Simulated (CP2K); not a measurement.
Crystal: TaRu.

```
CELL_PARAMETERS angstrom
3.18700 0.00000 0.00000
0.00000 3.18700 0.00000
0.00000 0.00000 3.18700
ATOMIC_POSITIONS crystal
Ta 0.50000 0.50000 0.50000
Ru 0.00000 0.00000 0.00000
```

```yaml
Program: CP2K 2026.2
Task: single point
Functional: PBEsol
Potentials_or_basis: POTENTIAL_UZH Ta GTH-PBE-q13, Ru GTH-PBE-q16; TZVP-MOLOPT-PBE-GTH basis
Density_cutoff: 6123 eV
k_mesh: 8 × 8 × 8
Occupations: fermi-dirac, width 0.05 eV
Spin: no spin polarisation
```

On this cell: pressure -10.1 GPa; largest force zero by symmetry; band gap on the k mesh none (metal or under the smearing width).

The same run follows on a disturbed copy (atoms moved at random, drawn with an rms of 0.05 Å):

```
CELL_PARAMETERS angstrom
3.18700 0.00000 0.00000
0.00000 3.18700 0.00000
0.00000 0.00000 3.18700
ATOMIC_POSITIONS crystal
Ta 0.48425 0.49952 0.50697
Ru 0.99765 0.98340 0.00617
```

Problem. What does the disturbed cell give?

Solution. The energy (extrapolated to zero smearing) moves by +4.0 meV/atom; pressure -9.8 GPa; largest force 0.247 eV/Å; band gap on the k mesh none (metal or under the smearing width).

Forces on the atoms (eV/Å):
```
Ta   0.160 -0.188 -0.010
Ru  -0.159  0.188  0.009
```

Stress tensor (GPa, compression positive):
```
-9.85 -0.12  0.00
-0.12 -9.98  0.01
 0.00  0.01 -9.57
```

Caveats: the potentials were made for another functional, which shifts forces and pressure; the basis of atomic orbitals isn't converged, which shifts pressures, moduli and gaps.

Cost: of two timed runs behind this (PBEsol single point; inputs of 2 atoms), the shorter took 2.2 min of wall time and the longer 3.2 min, on one thread of Arm Neoverse N1. Launch command: `OMP_NUM_THREADS=1 cp2k.psmp -i taru_scf.inp -o taru_scf.out`. The hosts were shared with other jobs, which can slow a run.
